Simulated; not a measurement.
## MoSe2 under changes of volume

One of the cells (20.129 Å³/atom); the others are scaled copies at fixed shape and fractional positions:

```
CELL_PARAMETERS angstrom
3.28800 0.00000 0.00000
-1.64400 2.84749 0.00000
0.00000 0.00000 12.90000
ATOMIC_POSITIONS crystal
Mo 0.66667 0.33333 0.75000
Mo 0.33333 0.66667 0.25000
Se 0.66667 0.33333 0.37500
Se 0.33333 0.66667 0.87500
Se 0.66667 0.33333 0.12500
Se 0.33333 0.66667 0.62500
```

| Property | Result |
| --- | --- |
| Program | unnamed code |
| Functional | PBE |
| Potentials or basis | built-in PAW |
| Cutoff | 420 eV (not typed: the program's choice for these potentials) |
| k mesh | 9 × 9 × 2 |
| Occupations | fermi-dirac, width 0.05 eV |
| Spin | no spin polarisation |

```csv
volume (Å³/atom),energy over the lowest point (meV/atom),pressure (GPa),largest force (eV/Å)
18.922,128.25,18.6,2.284
19.324,?,?,?
19.727,53.91,11.2,1.467
20.129,29.80,8.0,1.102
20.532,13.26,5.2,0.765
20.935,3.55,2.6,0.452
21.337,0.00,0.3,0.161
```

Problem. What does the run at 19.324 Å³/atom give?

Solution. Energy over the lowest point 86.42 meV/atom; pressure 14.7 GPa; largest force 1.860 eV/Å.

Worked out: A Birch-Murnaghan fit of order 3 (a polynomial in V^(-2/3)) to the other rows has its minimum at 21.39 Å³/atom, just outside them, with B0 = V·E''(V) = 116 GPa and B' = 4.4 at fixed shape and positions, which overstates the stiffness. It gives 86.45 meV/atom at 19.324 Å³/atom, against the run's 86.42, and -dE/dV = 14.7 GPa, against 14.7.

Energies are extrapolated to zero smearing.

Caveats: the cell's inner coordinates are idealised or old, which leaves forces on the atoms; this functional lacks dispersion, which binds the layers, so the pressure and a relaxed spacing across them are unreliable.

Run times: 7 timed runs behind this (PBE single point; inputs of 6 atoms) needed 5.7 to 6.3 s of wall time each (median 6 s), on 2 threads of Intel Xeon Platinum 8175M (Skylake/Cascade Lake). Launch command: `dft run input.yaml --threads 2 --pin off --max-ram 5120MiB --backend cpu --events-out ev --progress --plain --runs-dir out`. The hosts were shared with other jobs. The program was a development build.
